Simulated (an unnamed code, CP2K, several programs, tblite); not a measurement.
Energy against volume for CsI (Fm-3m) from a database structure, at fixed shape and fractional coordinates, computed by several methods (PBE and r2SCAN, where shown, with plane waves in the unnamed code); the cell shown is that of r2SCAN. It is cubic, Fm-3m (No. 225); a = 7.786 Å in the conventional setting, 58.99 Å³ an atom. Cs has 6 I at 3.89 Å; I has 6 Cs at 3.89 Å. The values are computed, spin-unpolarised, and not measurements. Energies count from each curve's lowest point; fits are third-order Birch-Murnaghan.

```cif
data_structure
_symmetry_space_group_name_H-M 'Fm-3m'
_symmetry_Int_Tables_number 225
_cell_length_a 7.7857
_cell_length_b 7.7857
_cell_length_c 7.7857
_cell_angle_alpha 90.000
_cell_angle_beta 90.000
_cell_angle_gamma 90.000
_cell_volume 471.96
loop_
_atom_site_label
_atom_site_type_symbol
_atom_site_symmetry_multiplicity
_atom_site_Wyckoff_symbol
_atom_site_fract_x
_atom_site_fract_y
_atom_site_fract_z
_atom_site_occupancy
Cs1 Cs 4 a 0.00000 0.50000 0.50000 1
I1 I 4 b 0.00000 0.00000 0.50000 1
```

GFN2-xTB (tblite), on the shape of the cell shown, as a cluster of 16 atoms at the zone centre:

| V (Å³/atom) | E (meV/atom) |
| --- | --- |
| 51.915 | 58.78 |
| 55.455 | 42.55 |
| 58.994 | 27.83 |
| 62.534 | 13.82 |
| 66.074 | 0.00 |

The lowest point is an end point, so the minimum isn't bracketed.

PBE, on the shape of its own relaxed cell:
```csv
V (Å³/atom),E (meV/atom)
56.965,6.37
58.783,1.49
60.601,0.00
62.419,1.32
64.237,4.99
```
V₀ = 60.60 Å³ an atom and B₀ = 8 GPa.

light PBE (260 eV, its own mesh), on the shape of the cell shown:

| V (Å³/atom) | E (meV/atom) |
| --- | --- |
| 54.275 | 26.90 |
| 56.635 | 20.10 |
| 58.994 | 0.00 |
| 61.354 | 0.67 |
| 63.714 | 8.11 |
| 66.074 | 13.91 |

The points scatter about a smooth fit, as a low cutoff and a light mesh can make them, so no fit is quoted.

Question: r2SCAN, on the shape of its own relaxed cell, gives
```tsv
V (Å³/atom)	E (meV/atom)
55.455	7.43
57.225	1.79
58.994	0.00
60.764	1.41
62.534	5.47
```
What equilibrium volume and bulk modulus follow?

Answer: V₀ = 59.04 Å³ an atom and B₀ = 10 GPa.

Question: PBE/DZVP (CP2K), on the shape of the cell shown, gives
```
V (Å³/atom)  E (meV/atom)
     51.915         47.63
     55.455         14.18
     58.994          0.31
     62.534          0.00
     66.074          9.10
```
What equilibrium volume and bulk modulus follow?

Answer: V₀ = 60.81 Å³ an atom and B₀ = 9 GPa.

Wall-clock times, where recorded: PBE single point in the unnamed code (11 runs, 8 atoms), 2.2 to 13 s each on 2 threads; r2SCAN single point in the unnamed code (5 runs, 8 atoms), 27 to 34 s each on 2 threads. They ran on Arm Neoverse V2. The hosts were shared, so the times are rough. The unnamed code was a development build.
